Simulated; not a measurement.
# TiW: strain energy, fitted

TiW, Cmmm, a = 3.179 Å, b = 4.541 Å, c = 4.482 Å. The structure is a Materials Project entry; whether it is the stable form wasn't checked. The program: PBE, PAW, 420 eV, Γ-centred 14×10×10 mesh on 4 atoms, Gaussian smearing 0.10 eV; no spin polarisation. Series: biaxial strain in the a-b plane, c and atoms relaxed; x is the strain in per cent. y is the free energy over the unstrained cell, V0 = 16.176 Å³/atom.

| x (%) | y (meV/atom) |
| --- | --- |
| -4.5 | ? |
| -3.0 | 31.52 |
| -1.5 | 7.92 |
| 0.0 | 0.00 |
| 1.5 | 5.51 |
| 3.0 | 21.27 |
| 4.5 | 46.11 |

Fit y = c2 x² + c3 x³ to the other rows, turn c2 into a modulus, and predict the missing energy.

Least squares on the rows shown. y = 2.9907 x² − 0.16370 x³. In eV per unit strain² c2 is 29.91; M is the biaxial modulus (E = M V0 ε²): 29.91 × 160.2 / (16.176) = 296 GPa. The unstrained cell keeps some stress along the strain, worth a slope of -0.42 meV/atom per %, which the form leaves out. With a term in x⁴ added, the coefficient of x² becomes 2.802, 6 % less, which shows how far this figure hangs on the form. At x = -4.5 the fit asked for gives 75.48 meV/atom. The run gave 73.34 meV/atom, so the fit is 2.14 meV/atom too high, 2.9 % of the span of the series, against an rms of 0.72 meV/atom on the fitted rows. The row lies outside the fitted range. With a term in x⁴ added, a fit to the same known rows predicts 80.64 meV/atom, further off still.

Spin–orbit coupling is left out, which can shift energies with elements as heavy as these.

Wall time of the runs with 4 atoms in the input, where recorded: PBE single point, 12 s; PBE cell relaxation (6 runs), 56 to 74 s each. They ran on one thread (processor not recorded). This isn't a like-for-like benchmark. The program was a development build.
